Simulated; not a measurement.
## Si: one atom moved along a line

These are results of an electronic-structure code, DFT PBE+D3(BJ), scalar-relativistic, plane waves, PAW, not measurements. Settings: plane waves to 420 eV, k-mesh 14×14×14 (Γ-centred), Gaussian smearing 0.15 eV. No spin polarisation. Energies are free energies at this smearing, counted from the undisturbed cell; pressure is positive in compression.

The starting cell (relaxed at this level; with this scan's settings it stands at -0.6 GPa; this fcc form isn't the usual structure):

```yaml
crystal:
  lattice:
    - [0.00000, 3.80104, 3.80104]
    - [3.80104, 0.00000, 3.80104]
    - [3.80104, 3.80104, 0.00000]
  atoms:
    - { symbol: Si, position: [0.00000, 0.00000, 0.00000] }
    - { symbol: Si, position: [0.00000, 0.00000, 0.50000] }
    - { symbol: Si, position: [0.00000, 0.50000, 0.00000] }
    - { symbol: Si, position: [0.00000, 0.50000, 0.50000] }
    - { symbol: Si, position: [0.50000, 0.00000, 0.00000] }
    - { symbol: Si, position: [0.50000, 0.00000, 0.50000] }
    - { symbol: Si, position: [0.50000, 0.50000, 0.00000] }
    - { symbol: Si, position: [0.50000, 0.50000, 0.50000] }
```

Atom 1 (Si) is moved by x along the Cartesian unit vector (-0.707, -0.707, 0.000); the cell and all other atoms stay fixed. The cell is metallic on the mesh throughout.

```tsv
x (Å)	ΔE (meV/cell)
-0.1000	14.0
-0.0600	5.0
0.0000	0.0
0.0800	8.9
```

Predict the pressure (GPa) at each point.

```tsv
x (Å)	pressure (GPa)
-0.1000	-0.5
-0.0600	-0.6
0.0000	-0.6
0.0800	-0.5
```

Cost: 4 of the runs behind this (PBE+D3(BJ) single point; inputs of 8 atoms) took 14 to 99 s of wall time each, on 1 to 2 threads of Arm Neoverse V2 or Intel Xeon at 2.7 GHz. Launch command of the longest: `dft run input.yaml --threads 1 --pin off --max-ram 2560MiB --backend cpu --events-out ev --progress --plain --runs-dir out`. The hosts were shared with other jobs. The program was a development build.
